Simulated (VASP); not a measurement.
Wanted: the native input for a VASP 6.6.1 run.

```yaml
Task: relaxation of cell and atoms
Functional: SCAN
Potentials_or_basis: VASP PAW PBE potentials, release 64 (Sr_sv, Tl_d)
Cutoff: 600 eV
k_mesh: 5 × 5 × 5
Occupations: methfessel-paxton, width 0.1 eV
Spin: no spin polarisation
Further_INCAR_settings: ALGO = Normal; EDIFF = 1e-06; IBRION = 2; EDIFFG = -0.02; NSW = 40; ISIF = 3
```

The structure of SrTl lies in POSCAR:

```
SrTl
1.0
    4.0320000000      0.0000000000      0.0000000000
    0.0000000000      4.0320000000      0.0000000000
    0.0000000000      0.0000000000      4.0320000000
Sr Tl
1 1
Direct
    0.9541879600      0.0304042800      0.9518668400
    0.5458120400      0.4695957200      0.5481331600
```

The cell isn't the ideal one: all atoms moved at random, sigma 0.15 Å a component.

One way to write it, as run:

INCAR

```
SYSTEM = SrTl
PREC     = Accurate       ! precision mode
ENCUT    = 600            ! plane-wave cutoff, eV
EDIFF    = 1E-6           ! SCF threshold, eV
ISMEAR   = 1              ! smearing method
SIGMA    = 0.1            ! smearing width, eV
LREAL    = .False.        ! projectors in reciprocal space
LASPH    = .True.         ! aspherical terms in the spheres
NELM     = 60             ! most SCF steps
ALGO     = Normal         ! electronic algorithm
ISIF     = 3              ! what is computed and relaxed
LWAVE    = .False.        ! write WAVECAR
LCHARG   = .False.        ! write CHGCAR
METAGGA  = SCAN           ! meta-GGA
LMIXTAU  = .True.       
IBRION   = 2              ! ionic algorithm
NSW      = 40             ! ionic steps
EDIFFG   = -0.02          ! ionic threshold
```

KPOINTS

```
regular mesh
0
Gamma
  5 5 5
  0 0 0
```

Potentials or basis: VASP PAW PBE potentials, release 64 (Sr_sv, Tl_d).

Command:

```sh
$ cat potpaw_PBE.64/Sr_sv/POTCAR potpaw_PBE.64/Tl_d/POTCAR > POTCAR
$ mpirun -np 1 vasp_std > vasp.out
```

It gave:

```
Relaxed volume                         : 32.57 Å³/atom
Relaxed cell                           : a = 3.799 Å, b = 4.512 Å, c = 3.799 Å, α = 90.01°, β = 89.99°, γ = 90.01°
Space group after relaxing (to 0.05 Å) : P4/mmm (No. 123)
Energy gained by relaxing              : 230.2 meV/atom
Ionic steps                            : 17
Pressure after relaxing                : 0.0 GPa
Largest force after relaxing           : 0.019 eV/Å
Band gap on the k mesh                 : none (metal or under the smearing width)
```

Caveat: the PAW data sets were made with another functional, which shifts forces and pressure a little.

Run time: 24 min on 1 thread of Intel(R) Xeon(R) 6975P-C (Granite Rapids) (shared host), peak memory 0.26 GiB.
